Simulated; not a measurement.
Debugging a ranking of polymorphs by energy of 2 structures of ScB2 (Python API).

The script reads `scb2_fd_3m.cif`:
```cif
data_ScB2
_cell_length_a 4.331716
_cell_length_b 4.331716
_cell_length_c 4.331716
_cell_angle_alpha 60.00000
_cell_angle_beta 60.00000
_cell_angle_gamma 60.00000
_symmetry_space_group_name_H-M 'P 1'
_symmetry_Int_Tables_number 1
loop_
_symmetry_equiv_pos_as_xyz
'x, y, z'
loop_
_atom_site_label
_atom_site_type_symbol
_atom_site_fract_x
_atom_site_fract_y
_atom_site_fract_z
Sc1 Sc    0.250000    0.250000    0.250000
Sc2 Sc    0.000000    0.000000    0.000000
B3 B    0.625000    0.625000    0.625000
B4 B    0.125000    0.625000    0.625000
B5 B    0.625000    0.125000    0.625000
B6 B    0.625000    0.625000    0.125000
```

Contents of `scb2_p6_mmm.cif`:
```cif
data_ScB2
_cell_length_a 3.150000
_cell_length_b 3.150000
_cell_length_c 3.520000
_cell_angle_alpha 90.00000
_cell_angle_beta 90.00000
_cell_angle_gamma 120.00000
_symmetry_space_group_name_H-M 'P 1'
_symmetry_Int_Tables_number 1
loop_
_symmetry_equiv_pos_as_xyz
'x, y, z'
loop_
_atom_site_label
_atom_site_type_symbol
_atom_site_fract_x
_atom_site_fract_y
_atom_site_fract_z
Sc1 Sc    0.000000    0.000000    0.000000
B2 B    0.333333    0.666667    0.500000
B3 B    0.666667    0.333333    0.500000
```

Script `polymorphs.py`:
```python
import warnings

import dft as az
from ase.io import read
import numpy as np
import spglib

XC = "lda"
CUTOFF = 510
KSPACING = 0.15
OCCUPATIONS = "gaussian"
SMEARING_WIDTH = 0.05


def ground_state(name, crystal):
    calc = crystal
    calc = calc.functional(XC)
    calc = calc.basis(CUTOFF)
    calc = calc.kpoints(spacing=KSPACING)
    calc = calc.occupations(OCCUPATIONS, width=SMEARING_WIDTH)
    calc = calc.stress()
    calc = calc.band_table()
    calc = calc.relax(force_tolerance=0.02, max_steps=30, fix_cell=["shape"])
    return calc.run()


def space_group(outcome):
    sites = outcome.report["lattice"]["sites"]
    kinds = sorted({site["symbol"] for site in sites})
    cell = (outcome.lattice.cell_ang, [site["position_frac"] for site in sites], [kinds.index(site["symbol"]) for site in sites])
    return spglib.get_spacegroup(cell, symprec=0.01)


def volume_per_atom(outcome):
    return abs(np.linalg.det(outcome.lattice.cell_ang)) / len(outcome.lattice.sites)

warnings.simplefilter("ignore", az.DeckWarning)

phases = {}
atoms = read("scb2_fd_3m.cif")
fd_3m = az.Crystal.from_ase(atoms)
phases["Fd-3m"] = fd_3m
atoms = read("scb2_p6_mmm.cif")
p6_mmm = az.Crystal.from_ase(atoms)
phases["P6/mmm"] = p6_mmm

done = {}
for name, crystal in phases.items():
    try:
        done[name] = ground_state(name, crystal)
    except az.NonConvergedError as error:
        print(name, "did not converge:", str(error)[:120])

energy = {name: o.report["energy_sigma0_ev"] / len(o.lattice.sites) for name, o in done.items()}
lowest = min(energy.values())
rows = [(name, len(o.lattice.sites), 1000 * (energy[name] - lowest), space_group(o), volume_per_atom(o)) for name, o in done.items()]
rows.sort(key=lambda row: row[2])
print("     phase       atoms  dE (meV/atom)  space group  V (A^3/atom)")
for row in rows:
    print(f"{str(row[0]):>10}  {row[1]:10d}  {row[2]:13.1f}  {str(row[3]):>11}  {row[4]:12.3f}")
print("lowest in energy:", rows[0][0])
```

Running `python polymorphs.py` prints:
```text
Traceback (most recent call last):
  File "polymorphs.py", line 50, in <module>
    done[name] = ground_state(name, crystal)
                 ~~~~~~~~~~~~^^^^^^^^^^^^^^^
  File "polymorphs.py", line 17, in ground_state
    calc = calc.functional(XC)
           ^^^^^^^^^^^^^^^
AttributeError: 'Crystal' object has no attribute 'functional'
```

What is wrong, and how is it mended?

The fault: settings are called on the crystal, without .calculation(). The correction:

```diff
--- before
+++ after
@@ -15,3 +15,3 @@
 def ground_state(name, crystal):
-    calc = crystal
+    calc = crystal.calculation()
     calc = calc.functional(XC)
```

After the fix:

Output of `python polymorphs.py`:
```text
     phase       atoms  dE (meV/atom)  space group  V (A^3/atom)
    P6/mmm           3            0.0  P6/mmm (191)         9.581
     Fd-3m           6          876.5  Fd-3m (227)         9.063
lowest in energy: P6/mmm
```

What to keep in mind:
- Atoms and volume are relaxed with the cell's shape held, which in cells of lower than cubic symmetry can hide stresses and shift volumes.
- The cells come from databases of deposited and of computed structures, and not all need be stable phases.
- The ranking holds among these structures alone, at zero temperature; the ground state may be another structure. Differences under about 40 meV an atom lie within the error of mesh and functional.
- The whole script took 47 s on 1 thread of Arm Neoverse V2, on a shared host, peak memory 0.52 GiB.
